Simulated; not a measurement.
Crystal: CsI.

```
Cs I
1.0
     4.56670    0.00000    0.00000
     0.00000    4.56670    0.00000
     0.00000    0.00000    4.56670
Cs I
1 1
Direct
  0.00000 0.00000 0.00000
  0.50000 0.50000 0.50000
```

Base run:

```yaml
Program: an electronic-structure code
Functional: PBE
Potentials_or_basis: all-electron LAPW, scalar-relativistic
Cutoff: 90 eV (chosen from the basis error)
Basis_error_allowed: 0.001 eV/atom
k_mesh: 6 × 6 × 6
Occupations: gaussian, width 0.029 eV
Spin: no spin polarisation
```

Its results: band gap on the k mesh 3.89 eV, indirect (least direct gap 3.97 eV); pressure 0.8 GPa.

**Question.** The run is repeated on the same cell with these changes: functional from PBE to BLYP; occupations from gaussian, width 0.029 eV to fermi-dirac, width 0.05 eV. What comes out?

**Answer.** Band gap on the k mesh 3.96 eV, indirect (least direct gap 4.04 eV); pressure 2.0 GPa.

Caveats: spin-orbit coupling is left out, which moves the levels of the heavy elements.

Wall times with 2 atoms in the input: PBE single point, 3.4 s on one thread of Intel Xeon Platinum 8488C (Sapphire Rapids); BLYP band structure, 6.4 s on one thread of Arm Neoverse V2. This isn't a like-for-like benchmark. The hosts were shared, so the times are rough. The program was a development build.
